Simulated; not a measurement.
**EuZnAu with crystal.symmetry, basis.ecutwfc changed**

Computed with a plane-wave PAW code (scalar-relativistic, PAW set soft_2): r2SCAN, collinear spin, 500 eV cutoff, k-mesh 4×8×4. These are the settings of the reference run.

Cell:

```yaml
crystal:
  lattice:
    - [7.31609, 0.00000, 0.00000]
    - [0.00000, 4.63355, 0.00000]
    - [0.00000, 0.00000, 7.85153]
  atoms:
    - { symbol: Au, position: [0.29397, 0.25000, 0.40781] }
    - { symbol: Au, position: [0.79397, 0.25000, 0.09219] }
    - { symbol: Au, position: [0.70603, 0.75000, 0.59219] }
    - { symbol: Au, position: [0.20603, 0.75000, 0.90781] }
    - { symbol: Eu, position: [0.00522, 0.25000, 0.70137] }
    - { symbol: Eu, position: [0.50522, 0.25000, 0.79863] }
    - { symbol: Eu, position: [0.99478, 0.75000, 0.29863] }
    - { symbol: Eu, position: [0.49478, 0.75000, 0.20137] }
    - { symbol: Zn, position: [0.67994, 0.25000, 0.42025] }
    - { symbol: Zn, position: [0.17994, 0.25000, 0.07975] }
    - { symbol: Zn, position: [0.32006, 0.75000, 0.57975] }
    - { symbol: Zn, position: [0.82006, 0.75000, 0.92025] }
```

The reference run of this cell is solved again as a single point with these keys changed:

| key | reference run | changed run |
| --- | --- | --- |
| crystal.symmetry | not typed | {detect: false} |
| basis.ecutwfc | 500 | 350 eV |

Question: How does the changed run end?

Answer: 

| quantity | reference run | changed run |
| --- | --- | --- |
| energy, changed less reference (meV an atom) | 0 | 12.7 |
| pressure (GPa) | 0.0 | 0.0 |
| largest force (eV/Å) | 0.00 | 0.00 |
| gap on the mesh (eV) | 0.00 | 0.00 |
| moment of the cell (μB) | 28.98 | 28.98 |

The energy moves by 13 meV an atom (0.15 eV for the cell). It took 28 iterations.

Caveats: the reference run: 4f shell without a U, which puts 4f levels too near the Fermi level; the reference run: open f or d shells may hold a state above the lowest; a single point, atoms not relaxed again; the changed cutoff lies under the advised one, so the shift is an error of the basis.

Of two timed runs behind this (inputs of 12 atoms), the shorter took 4.2 min of wall time and the longer 6.4 min, on 8 threads of Arm Neoverse V2. Among them: r2SCAN cell relaxation, 6.4 min. Launch command: `dft run input.yaml --threads 8 --pin off --max-ram 14336MiB --backend cpu --events-out ev --progress --plain --runs-dir out`. The hosts were shared with other jobs. The program was a development build.
